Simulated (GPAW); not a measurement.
**Nb3Au: equation of state with PBE**

Nb3Au:

```
Au Nb
1.0
     5.21500    0.00000    0.00000
     0.00000    5.21500    0.00000
     0.00000    0.00000    5.21500
Au Nb
2 6
Direct
  0.50000 0.50000 0.50000
  0.00000 0.00000 0.00000
  0.00000 0.50000 0.25000
  0.00000 0.50000 0.75000
  0.50000 0.25000 0.00000
  0.75000 0.00000 0.50000
  0.50000 0.75000 0.00000
  0.25000 0.00000 0.50000
```

```json
{
  "Program": "GPAW 26.7.0",
  "Task": "equation of state",
  "Functional": "PBE",
  "Potentials or basis": "GPAW PAW data sets (gpaw-data 1.2.1)",
  "Cutoff": "600 eV",
  "Basis": "pw",
  "k mesh": "5 × 5 × 5",
  "Occupations": "fermi-dirac, width 0.05 eV",
  "Spin": "no spin polarisation",
  "Maxiter": "150",
  "Eos scales": "[0.94, 0.96, 0.98, 1.0, 1.02, 1.04, 1.06]"
}
```

```json
{"Equilibrium volume": "17.95 Å³/atom", "Bulk modulus": "182 GPa", "Pressure derivative of the bulk modulus": "4.4"}
```

Energy against volume, from the lowest point:
| volume (Å³/atom) | energy (meV/atom) |
| --- | --- |
| 16.665 | 59.48 |
| 17.019 | 29.86 |
| 17.374 | 10.76 |
| 17.729 | 1.13 |
| 18.083 | 0.00 |
| 18.438 | 6.53 |
| 18.792 | 19.91 |

Wall time 13 min on 1 thread of Arm Neoverse V1 (shared host), peak memory 0.6 GiB.

Caveat: with these Cu and Au data sets, volumes or pressures lay over 1.5 % or 2 GPa off other programs in two to four cells of ten. PBE usually gives volumes a little too large and moduli too small.
